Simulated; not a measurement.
Runs of the program on CaMn2As2. It takes space group P-3m1 (No. 164, trigonal). Conventional cell: a = 4.000 Å, b = 4.000 Å, c = 6.996 Å, α = 90.00°, β = 90.00°, γ = 120.00°. Around As (site symmetry 3m) lie 4 Mn at 2.41 to 2.44 Å. Mn (site symmetry 3m) is surrounded by 4 As at 2.41 to 2.44 Å. Ca (site symmetry -3m) has 6 As at 2.99 Å as nearest neighbours. The cell is a database's computed one.

```tsv
spin	k mesh	gap on the mesh (eV)	pressure (GPa)	moment (μB)	largest force (eV/Å)
collinear, ferrimagnetic start	8 × 8 × 4	none	4.3	0.00	0.33
collinear, random start	8 × 8 × 4	none	4.3	0.00	0.33
collinear, antiferromagnetic start	8 × 8 × 4	none	4.3	0.00	0.33
off	8 × 8 × 4	none	-7.2	-	(a)
non-collinear, random start	6 × 6 × 3	none	4.4	0.00	0.33
```

Alike in all rows: task single point; level PBE; potentials or basis built-in PAW; cell as given; cutoff (eV) 420; smearing fermi-dirac 0.05 eV.

**Question.** Estimate the missing entries.

**Answer.** (a) 1.06.

Caveats: the starting moments weren't kept (some runs); forces of over 1 eV/Å show positions far from the minimum, so gaps and moduli don't describe the material at rest (some runs).

A k mesh can miss the band edges, and the runs leave out spin-orbit coupling on As.

A gap of «none» marks a metal or a gap under the smearing width.

Time and hardware: 5 timed runs behind this (PBE single point; inputs of 5 atoms) took 4.7 s to 2.1 min of wall time each (median 34 s), on 2 threads of Arm Neoverse V1. Launch command: `dft run input.yaml --threads 2 --pin off --max-ram 5632MiB --backend cpu --events-out ev --progress --plain --runs-dir out`. The hosts were shared, and the program was a development build.
